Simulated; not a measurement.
# SbAs: a stretch of c alone

One table from this session's results is given with a row withheld; the runs are named, their logs left out.

Computed with an electronic-structure code (DFT PBEsol, scalar-relativistic, plane waves, PAW, unless a step's input says otherwise).

2 further runs of the same task are left out: 2 set aside as unsound or not needed.

## Starting point

Symmetry: Fm-3m, No. 225, cubic system. Conventional cell: a = 5.763 Å, b = 5.763 Å, c = 5.763 Å, α = 90.00°, β = 90.00°, γ = 90.00°. Sb (site symmetry m-3m) has 6 As at 2.88 Å as nearest neighbours. Around As (site symmetry m-3m) lie 6 Sb at 2.88 Å.

Coordinates:

```cif
data_structure
_symmetry_space_group_name_H-M 'Fm-3m'
_symmetry_Int_Tables_number 225
_cell_length_a 5.7633
_cell_length_b 5.7633
_cell_length_c 5.7633
_cell_angle_alpha 90.000
_cell_angle_beta 90.000
_cell_angle_gamma 90.000
_cell_volume 191.43
loop_
_atom_site_label
_atom_site_type_symbol
_atom_site_symmetry_multiplicity
_atom_site_Wyckoff_symbol
_atom_site_fract_x
_atom_site_fract_y
_atom_site_fract_z
_atom_site_occupancy
Sb1 Sb 4 b 0.00000 0.50000 0.00000 1
As1 As 4 a 0.00000 0.00000 0.00000 1
```

The unstrained cell was computed beforehand with the same settings: E(σ→0) = -22442.0879 eV for 4 atoms, gap none (metal).

Set-up of the first run:

Input file input.yaml:

```yaml
crystal:
  lattice:
    - [2.8816263039, 2.8816263039, 0.0]
    - [-2.8816263039, 2.8816263039, 0.0]
    - [0.0, 0.0, 5.6479875556]
  atoms:
    - { symbol: Sb, position: [0.5, 0.5, 0.0] }
    - { symbol: Sb, position: [0.0, 0.0, 0.5] }
    - { symbol: As, position: [0.0, 0.0, 0.0] }
    - { symbol: As, position: [0.5, 0.5, 0.5] }
basis:
  ecutwfc: 420
kpoints:
  mp_grid: { grid: [10, 10, 8] }
hamiltonian:
  xc: pbesol
scf:
  occupations: { method: gaussian, width: 0.1 }
output:
  forces: true
  stress: true
  eigenvalues: true
```

Among the steps run: The cell strained by -2.0 %; At +2.0 %; Strain -4.0 %; The cell strained by +4.0 %; The cell strained by -6.0 %; Strain +6.0 %.

One of the session's tables, all rows but one given; the rest of the session is left out.

Lengths are those of the vectors of the cell that was run; stresses in GPa:

| strain (%) | ΔE (meV/atom) | c (Å) |
| --- | --- | --- |
| -6.0 | 55.9 | 5.417 |
| -4.0 | 23.6 | 5.533 |
| -2.0 | 5.8 | 5.648 |
| +0.0 | 0.0 | 5.763 |
| +2.0 | ? | ? |
| +4.0 | 16.8 | 5.994 |
| +6.0 | 38.1 | 6.109 |

**Question.** Estimate the row for strain (%) = +2.0.

Worked estimate for «ΔE (meV/atom)». A straight line through the neighbours (0.0, 0.0) and (4.0, 16.8) gives 0.0 + (16.8 − 0.0) × (2.0 − 0.0) / (4.0 − 0.0) = 8.4; a parabola fitted to 4 rows on both sides gives 3.9.

As computed: ΔE (meV/atom): 4.0; c (Å): 5.879. In «ΔE (meV/atom)» the line misses by +4.4 and the parabola by -0.1.

ΔE is over the unstrained cell. Stress in GPa, positive in compression, on the Cartesian axes of the input. 

Wall time of the runs: PBEsol single point (7 runs, 4 atoms), 15 to 20 s each on one thread (processor not recorded); PBEsol cell relaxation (2 atoms), 61 s on one thread of Arm Neoverse V1. Launch command of the longest: `dft run input.yaml --threads 1 --pin off --max-ram 3072MiB --backend cpu --events-out ev --progress --plain --runs-dir out`. This isn't a like-for-like benchmark. Some hosts were shared, and the program was a development build.
